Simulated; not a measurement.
# A run on InSb that went wrong

The input below was meant for crystalline InSb, with PBE, plane waves and PAW.

```yaml
crystal:
  lattice:
    - [5.92042, 0.0, 0.0]
    - [0.0, 5.938004, 0.0]
    - [0.0, 0.0, 3.222499]
  atoms:
    - { symbol: In, position: [0.0, 0.0, 0.008805] }
    - { symbol: In, position: [0.5, 0.5, 0.991195] }
    - { symbol: Sb, position: [0.0, 0.5, 0.276997] }
    - { symbol: Sb, position: [0.5, 0.0, 0.723003] }
basis:
  ecutwfc: 420
kpoints:
  mp_grid: { grid: [8, 8, 14] }
hamiltonian:
  xc: pbe
scf:
  occupations: { method: fixed }
output:
  forces: true
  stress: true
  eigenvalues: true
```

Command:

```bash
dft run input.yaml --threads 1 --pin off --max-ram 2560MiB --backend cpu --events-out ev --progress --plain --runs-dir out
```

Output, shortened (HF is the Harris–Foulkes energy, dr2 the density residual in eV):

```text
Pseudopotential: In, paw, valence charge 13, recommended cutoff 420 eV (normal)
Pseudopotential: Sb, paw, valence charge 15, recommended cutoff 420 eV (normal)
Crystal: 4 atoms, lattice volume = 113.288 Å³
Basis set: ecut = 420 eV, 2203 PW (Γ), exchange–correlation on 80×80×48 points (8 copies of the dense FFT grid, shifted against one another)
Bands: 34, of which v1, the nominal top of the filled ones, is band 28 counted from 1 (27 counted from 0)
Symmetry: 8 space group operations
Space group: Pmmn (ITA 59), of the structure as read, at distance tolerance 4.8e-5 Å
k-points: 200 of 896
Initial density: superposition of atomic densities, corrected by the library's trained network
SCF iter   1: HF=-24163.790062 eV  Δρ=1.95e-3  dr2=6.64e-3
SCF iter   2: HF=-24163.785833 eV  Δρ=1.22e-3  dr2=1.88e-3
SCF iter   3: HF=-24163.785745 eV  Δρ=4.23e-4  dr2=2.23e-4
SCF iter   4: HF=-24163.785741 eV  Δρ=1.55e-4  dr2=2.11e-5
SCF iter   5: HF=-24163.785719 eV  Δρ=2.44e-5  dr2=7.24e-7
SCF iter   6: HF=-24163.785719 eV  Δρ=1.20e-5  dr2=1.09e-7
SCF iter   7: F=-24163.785719 eV  HF=-24163.785719 eV  Δρ=2.35e-6  dr2=4.49e-9
SCF 1 converged in 7 iterations: F = -24163.785719 eV  dr2 = 4.49e-9
SCF converged after 7 iterations
Free energy (F): -24163.785719 eV
E sigma→0 (E₀):  -24163.785719 eV
Fermi energy:    11.402671 eV
--- Forces (eV/Å), atoms counted from 1 ---
  atom   1  In     0.00000000     0.00000000     0.00330229
  atom   2  In     0.00000000     0.00000000    -0.00330229
  atom   3  Sb     0.00000000     0.00000000     0.11651921
  atom   4  Sb     0.00000000     0.00000000    -0.11651921
--- Stress (GPa, compression-positive) ---
        3.469191       0.000000       0.000000
        0.000000       3.444825       0.000000
        0.000000       0.000000      -2.185778
  P = ⅓ Tr σ = 1.5761 GPa (15.761 kbar)
```

Problem. Which fault does the input hold?
A. Lattice vectors converted from bohr twice
B. An atom listed twice
C. No spin polarisation on a magnet
D. Fixed occupations on a metal
E. A cutoff meant in rydberg typed as eV

Solution. D. Bands cross the Fermi level, so no fixed count of filled bands holds at every k-point. The cure is a smearing.

Fix:

```diff
 scf:
-  occupations: { method: fixed }
+  occupations: { method: gaussian, width: 0.1 }
```

With the mended input the run converges and gives a pressure of 0.04 GPa, a largest force of 0.060 eV/Å, no gap. The faulty run's energy lay 210 meV per atom higher. The faulty run also carried warnings: band overlap at count; metallic iterate.

The mended run took 46 s on 1 thread of Intel(R) Xeon(R) Processor @ 2.70GHz, on a shared host, peak memory 0.76 GiB.

This form isn't the usual stable structure of the compound.